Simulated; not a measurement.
Crystal: MnCl2 (Scacchite).

```
CELL_PARAMETERS angstrom
1.84300 1.06406 5.82333
-1.84300 1.06406 5.82333
0.00000 -2.12811 5.82333
ATOMIC_POSITIONS crystal
Mn 0.00000 0.00000 0.00000
Cl 0.75000 0.75000 0.75000
Cl 0.25000 0.25000 0.25000
```

Base run:

```yaml
Program: an electronic-structure code
Functional: PBE
Potentials_or_basis: built-in PAW
Cutoff: "420 eV (not typed: the program's choice for these potentials)"
k_mesh: 9 × 9 × 9
Occupations: fermi-dirac, width 0.05 eV
Spin: no spin polarisation
```

Its results: band gap on the k mesh none (metal or under the smearing width); pressure -11.3 GPa; largest force 1.754 eV/Å.

Problem. The run is repeated on the same cell with these changes: spin from no spin polarisation to collinear spin, random start. What comes out?

Solution. Band gap on the k mesh 1.73 eV, indirect (least direct gap 1.75 eV); pressure -0.6 GPa; net moment -5.00 μB per cell; site moments Mn -4.41; Cl -0.11 μB; largest force 0.531 eV/Å.

Caveats: the cell's inner coordinates are idealised or old, which leaves forces on the atoms; an odd number of electrons without spin polarisation forces a metal (some runs); a magnetic or distorted state may lie lower (some runs); semilocal functionals often make such compounds metallic where correlation or magnetic order opens a gap, which also shifts bond lengths (some runs); odd divisions of the mesh miss points on the zone boundary, where band edges often lie, so the gap on the mesh can be too wide (some runs); a cell with one magnetic atom can't hold antiferromagnetic order, which such compounds often take (some runs).

A k mesh can miss the band edges.

Of two timed runs behind this (PBE single point; inputs of 3 atoms), the shorter took 4.4 s of wall time and the longer 11 s, on 2 threads of Arm Neoverse V1. Launch command: `dft run input.yaml --threads 2 --pin off --max-ram 5632MiB --backend cpu --events-out ev --progress --plain --runs-dir out`. The hosts were shared, so the times are rough. The program was a development build.
